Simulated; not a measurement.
SnPt, 4 atoms in the cell. It takes space group P6_3/mmc (No. 194, hexagonal). The conventional cell has a = 4.101 Å, b = 4.101 Å, c = 5.441 Å, α = 90.00°, β = 90.00°, γ = 120.00°. Pt (site symmetry -3m) is surrounded by 2 Pt at 2.72 Å and 6 Sn at 2.73 Å. Sn (site symmetry -6m2) has 6 Pt at 2.73 Å as nearest neighbours. 

* Program: an electronic-structure code
* Task: relaxation of cell and atoms
* Functional: r2SCAN
* Potentials or basis: built-in PAW
* Cutoff: 500 eV (not typed: the program's choice for these potentials)
* k mesh: 8 × 8 × 5
* Occupations: fermi-dirac, width 0.05 eV
* Spin: no spin polarisation
* Target pressure: 2 GPa
* Target pressure (GPa): 2

Potentials or basis: built-in PAW.

Command:

```console
$ dft run input.yaml --threads 2 --pin off --max-ram 5632MiB --backend cpu --events-out ev --progress --plain --runs-dir out
```

Hardware: 2 threads of Arm Neoverse V2 (shared host).

Problem. How long does it take, and how much memory?

Solution. Wall time 34 s on 2 threads of Arm Neoverse V2, with other jobs on the host, peak memory 0.6 GiB. Counts: scf iterations 31, plane waves 2041, k points 30, bands 39, ion steps 5.
